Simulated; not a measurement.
## Random displacements in BaAlSiH

Level of theory: DFT LDA, scalar-relativistic, plane waves, PAW. Settings: plane waves to 420 eV, k-mesh 9×9×6 (Γ-centred), Gaussian smearing 0.05 eV. Spin–orbit coupling is left out, which matters for the heavy elements here. No spin polarisation. Energies are free energies at this smearing, counted from the undisturbed cell; pressure is positive in compression.

The starting cell (as given, not relaxed at this level, and it needn't be the usual structure):

```
Ba Al Si H
1.0
     4.33423    0.00000    0.00000
    -2.16711    3.75355    0.00000
     0.00000    0.00000    5.26255
Ba Al Si H
1 1 1 1
Direct
  0.00000 0.00000 0.00044
  0.66667 0.33333 0.46525
  0.33333 0.66667 0.54231
  0.66667 0.33333 0.13491
```

The atoms are displaced (Å, in the unstrained cell):

| atom | ux | uy | uz |
| --- | --- | --- | --- |
| Ba1 | -0.073 | 0.100 | 0.000 |
| Al2 | 0.026 | -0.056 | -0.158 |
| Si3 | 0.140 | -0.224 | 0.126 |
| H4 | -0.093 | 0.180 | 0.033 |

Strain (Voigt, engineering shear): (0.0614, 0.0042, 0.0564, 0.0216, -0.0588, 0.0994).

Q: What are the energy change, the stress and the forces?

A: ΔE = 193.2 meV/atom; stress (xx, yy, zz, yz, xz, xy; compression positive) (-7.74, -4.75, -4.26, -0.51, -0.58, -3.05) GPa; gap on the mesh 0.25 eV.
```
atom Fx (eV/Å) Fy Fz
 Ba1       0.17  -0.08  -0.06
 Al2       0.24  -0.63   1.24
 Si3      -0.54   0.98  -0.53
  H4       0.13  -0.27  -0.65
```

Cost: 1 run of about 1.1 core-minutes, on Arm Neoverse N1 (shared hosts).